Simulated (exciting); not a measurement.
# AlRh (Pm-3m) in exciting: equation of state, part 2 of 2

exciting sodium. The steps go on from the part before.

## (5) Equation of state, PBEsol, 13.20 Å³/atom

input.xml

```xml
<input>
  <title>AlRh</title>
  <structure speciespath="./" tshift="false">
    <crystal scale="1">
      <basevect>5.626324052994 0.000000000000 0.000000000000</basevect>
      <basevect>0.000000000000 5.626324052994 0.000000000000</basevect>
      <basevect>0.000000000000 0.000000000000 5.626324052994</basevect>
    </crystal>
    <species speciesfile="Rh.xml" rmt="2.3">
      <atom coord="0.500000000000 0.500000000000 0.500000000000"/>
    </species>
    <species speciesfile="Al.xml" rmt="2">
      <atom coord="0.000000000000 0.000000000000 0.000000000000"/>
    </species>
  </structure>
  <groundstate do="fromscratch" ngridk="9 9 9" rgkmax="7.8" gmaxvr="14" lmaxapw="10" lmaxmat="10" lmaxvr="8" xctype="GGA_PBE_SOL" stype="Fermi Dirac" swidth="0.00183747" nempty="14" ValenceRelativity="iora*" epsengy="1e-05" epspot="1e-05" maxscl="60" outputlevel="normal"/>
</input>
```

Potentials or basis: all-electron LAPW+lo, shipped species files, valence relativity iora*.

Command:

```
$ OMP_NUM_THREADS=1 exciting_smp
```

INFO.OUT:

```text
================================================================================
EXCITING SODIUM started
All units are atomic (Hartree, Bohr, etc.)
================================================================================

********************************************************************************
* Ground-state run starting from atomic densities                              *
********************************************************************************

++++++++++++++++++++++++++++++++++++++++++++++++++++++++++++++++++++++++++++++++
+ Starting initialization                                                      +
++++++++++++++++++++++++++++++++++++++++++++++++++++++++++++++++++++++++++++++++

 Lattice vectors (cartesian) :
      5.6263240530      0.0000000000      0.0000000000
      0.0000000000      5.6263240530      0.0000000000
      0.0000000000      0.0000000000      5.6263240530

 Reciprocal lattice vectors (cartesian) :
      1.1167478531      0.0000000000      0.0000000000
      0.0000000000      1.1167478531      0.0000000000
      0.0000000000      0.0000000000      1.1167478531

 Unit cell volume                           :     178.1042268039
 Brillouin zone volume                      :       1.3927250234

 Species :    1 (Rh)
     parameters loaded from                 :    Rh.xml
     name                                   :    rhodium
     nuclear charge                         :     -45.00000000
     electronic charge                      :      45.00000000
     atomic mass                            :  187585.25100000
     muffin-tin radius                      :       2.30000000
     # of radial points in muffin-tin       :     400

     atomic positions (lattice) :
       1 :   0.50000000  0.50000000  0.50000000

 Species :    2 (Al)
     parameters loaded from                 :    Al.xml
     name                                   :    aluminium
     nuclear charge                         :     -13.00000000
     electronic charge                      :      13.00000000
     atomic mass                            :   49184.33493000
     muffin-tin radius                      :       2.00000000
     # of radial points in muffin-tin       :     300

     atomic positions (lattice) :
       1 :   0.00000000  0.00000000  0.00000000

 Total number of atoms per unit cell        :       2

 Spin treatment                             :    spin-unpolarised

 Number of Bravais lattice symmetries       :      48
 Number of crystal symmetries               :      48

 k-point grid                               :       9    9    9
 Total number of k-points                   :      35
 k-point set is reduced with crystal symmetries

 R^MT_min * |G+k|_max (rgkmax)              :       7.80000000
 Species with R^MT_min                      :       2 (Al)
 Maximum |G+k| for APW functions            :       3.90000000
 Maximum |G| for potential and density      :      14.00000000

 G-vector grid sizes                        :      27    27    27
 Total number of G-vectors                  :    8289

 Maximum angular momentum used for
     APW functions                          :      10
     computing H and O matrix elements      :      10
     potential and density                  :       8
     inner part of muffin-tin               :       2

 Total nuclear charge                       :     -58.00000000
 Total electronic charge                    :      58.00000000
 Total core charge                          :      32.00000000
 Total valence charge                       :      26.00000000

 Number of empty states                     :      14
 Total number of valence states             :      28

 Maximum Hamiltonian size                   :     207
 Maximum number of plane-waves              :     187
 Total number of local-orbitals             :      20

 Exchange-correlation type                  :      22
     PBEsol, Phys. Rev. Lett. 100, 136406 (2008)
     Generalised gradient approximation (GGA)

 Smearing scheme                            :    Fermi-Dirac
 Smearing width                             :       0.00183747

 Using multisecant Broyden potential mixing

++++++++++++++++++++++++++++++++++++++++++++++++++++++++++++++++++++++++++++++++
+ Ending initialization                                                        +
++++++++++++++++++++++++++++++++++++++++++++++++++++++++++++++++++++++++++++++++

********************************************************************************
* Groundstate module started                                                   *
********************************************************************************
 Output level for this task is set to normal

++++++++++++++++++++++++++++++++++++++++++++++++++++++++++++++++++++++++++++++++
+ Self-consistent loop started                                                 +
++++++++++++++++++++++++++++++++++++++++++++++++++++++++++++++++++++++++++++++++
 Density and potential initialised from atomic data

++++++++++++++++++++++++++++++++++++++++++++++++++++++++++++++++++++++++++++++++
+ SCF iteration number :    1                                                  +
++++++++++++++++++++++++++++++++++++++++++++++++++++++++++++++++++++++++++++++++
 Total energy                               :     -5011.20088501
 _______________________________________________________________
 Fermi energy                               :         0.45208400
 Kinetic energy                             :      5236.24767955
 Coulomb energy                             :    -10093.01476275
 Exchange energy                            :      -151.12368439
 Correlation energy                         :        -3.31011742
[... 391 lines left out ...]
 Electron charges :
     core                                   :        32.00000000
     core leakage                           :         0.00137970
     valence                                :        26.00000000
     interstitial                           :         3.71072530
     charge in muffin-tin spheres :
                  atom     1    Rh          :        43.34080175
                  atom     2    Al          :        10.94847296
     total charge in muffin-tins            :        54.28927470
     total charge                           :        58.00000000

 RMS change in effective potential (target) :  0.174485E-08  ( 0.100000E-04)
 Absolute change in total energy   (target) :  0.126130E-06  ( 0.100000E-04)
 Charge distance                   (target) :  0.279999E-09  ( 0.100000E-04)

++++++++++++++++++++++++++++++++++++++++++++++++++++++++++++++++++++++++++++++++
| Convergency criteria checked for the last 2 iterations                       +
| Convergence targets achieved. Performing final SCF iteration                 +
++++++++++++++++++++++++++++++++++++++++++++++++++++++++++++++++++++++++++++++++
 Total energy                               :     -5025.33780868
 _______________________________________________________________
 Fermi energy                               :         0.41281552
 Kinetic energy                             :      5227.59243023
 Coulomb energy                             :    -10098.10353525
 Exchange energy                            :      -151.51399038
 Correlation energy                         :        -3.31271328

 DOS at Fermi energy (states/Ha/cell)       :         7.03721347

 Electron charges :
     core                                   :        32.00000000
     core leakage                           :         0.00137970
     valence                                :        26.00000000
     interstitial                           :         3.71072530
     charge in muffin-tin spheres :
                  atom     1    Rh          :        43.34080175
                  atom     2    Al          :        10.94847295
     total charge in muffin-tins            :        54.28927470
     total charge                           :        58.00000000

++++++++++++++++++++++++++++++++++++++++++++++++++++++++++++++++++++++++++++++++
+ Self-consistent loop stopped                                                 +
++++++++++++++++++++++++++++++++++++++++++++++++++++++++++++++++++++++++++++++++
 STATE.OUT is written

********************************************************************************
* Groundstate module stopped                                                   *
********************************************************************************

--------------------------------------------------------------------------------
- CAUTION! Warnings have been written in file WARNING.OUT !                    -
--------------------------------------------------------------------------------
================================================================================
| EXCITING SODIUM stopped                                                      =
================================================================================
```

It took 39 s on 1 thread of Intel Xeon Platinum 8488C (Sapphire Rapids), shared host; peak memory 0.13 GiB.

Results:

- Free energy: -136746.4105 eV
- Band gap on the k mesh: none (metal or under the smearing width)
- All electrons inside the program's atomic spheres: Rh 43.34; Al 10.95 (radii Rh 2.3, Al 2.0 bohr)

Caveat: the log's total energy holds no entropy term; the free energy is that total less TS from the occupations.

## (6) Equation of state, PBEsol, 13.46 Å³/atom (volume scaled by 1.02)

input.xml: that of step 5 with these lines changed.

```diff
@@ -4,5 +4,5 @@
     <crystal scale="1">
-      <basevect>5.626324052994 0.000000000000 0.000000000000</basevect>
-      <basevect>0.000000000000 5.626324052994 0.000000000000</basevect>
-      <basevect>0.000000000000 0.000000000000 5.626324052994</basevect>
+      <basevect>5.663585563116 0.000000000000 0.000000000000</basevect>
+      <basevect>0.000000000000 5.663585563116 0.000000000000</basevect>
+      <basevect>0.000000000000 0.000000000000 5.663585563116</basevect>
     </crystal>
```

Potentials or basis: all-electron LAPW+lo, shipped species files, valence relativity iora*.

Command:

```
$ OMP_NUM_THREADS=1 exciting_smp
```

It took 42 s on 1 thread of Intel Xeon Platinum 8488C (Sapphire Rapids), shared host; peak memory 0.13 GiB.

The run converged. Its results:

| Property | Result |
| --- | --- |
| Free energy | -136746.4003 eV |
| Band gap on the k mesh | none (metal or under the smearing width) |
| All electrons inside the program's atomic spheres | Rh 43.32; Al 10.93 (radii Rh 2.3, Al 2.0 bohr) |

Caveat: the log's total energy holds no entropy term; the free energy is that total less TS from the occupations.

## (7) Equation of state, PBEsol, 13.72 Å³/atom (volume scaled by 1.04)

input.xml: that of step 6 with these lines changed.

```diff
@@ -4,5 +4,5 @@
     <crystal scale="1">
-      <basevect>5.663585563116 0.000000000000 0.000000000000</basevect>
-      <basevect>0.000000000000 5.663585563116 0.000000000000</basevect>
-      <basevect>0.000000000000 0.000000000000 5.663585563116</basevect>
+      <basevect>5.700363123258 0.000000000000 0.000000000000</basevect>
+      <basevect>0.000000000000 5.700363123258 0.000000000000</basevect>
+      <basevect>0.000000000000 0.000000000000 5.700363123258</basevect>
     </crystal>
```

Command:

```
$ OMP_NUM_THREADS=1 exciting_smp
```

It took 39 s on 1 thread of Intel Xeon Platinum 8488C (Sapphire Rapids), shared host; peak memory 0.13 GiB.

The run converged. Its results:

```yaml
Free_energy: -136746.3778 eV
Band_gap_on_the_k_mesh: none (metal or under the smearing width)
All_electrons_inside_the_program's_atomic_spheres: Rh 43.29; Al 10.91 (radii Rh 2.3, Al 2.0 bohr)
```

Caveat: the log's total energy holds no entropy term; the free energy is that total less TS from the occupations.

## (8) Equation of state, PBEsol, 13.99 Å³/atom (volume scaled by 1.06)

input.xml: that of step 7 with these lines changed.

```diff
@@ -4,5 +4,5 @@
     <crystal scale="1">
-      <basevect>5.700363123258 0.000000000000 0.000000000000</basevect>
-      <basevect>0.000000000000 5.700363123258 0.000000000000</basevect>
-      <basevect>0.000000000000 0.000000000000 5.700363123258</basevect>
+      <basevect>5.736672147540 0.000000000000 0.000000000000</basevect>
+      <basevect>0.000000000000 5.736672147540 0.000000000000</basevect>
+      <basevect>0.000000000000 0.000000000000 5.736672147540</basevect>
     </crystal>
```

Command:

```
$ OMP_NUM_THREADS=1 exciting_smp
```

It took 41 s on 1 thread of Intel Xeon Platinum 8488C (Sapphire Rapids), shared host; peak memory 0.13 GiB.

Results (log left out):

```yaml
Free_energy: -136746.3446 eV
Band_gap_on_the_k_mesh: none (metal or under the smearing width)
All_electrons_inside_the_program's_atomic_spheres: Rh 43.27; Al 10.90 (radii Rh 2.3, Al 2.0 bohr)
```

Caveat: the log's total energy holds no entropy term; the free energy is that total less TS from the occupations.

## (9) Equation of state, PBEsol

Potentials or basis: all-electron LAPW+lo, shipped species files, valence relativity iora*.

No new run: the results of the series are fitted here.

What came out:

```
Equilibrium volume                      : 13.13 Å³/atom
Bulk modulus                            : 213 GPa
Pressure derivative of the bulk modulus : 4.4 (rough: it moves with the points fitted)
```

Energy against volume, from the lowest point:
```tsv
volume (Å³/atom)	energy (meV/atom)
12.404	29.56
12.668	11.60
12.932	1.91
13.196	0.00
13.460	5.09
13.724	16.38
13.988	32.95
```
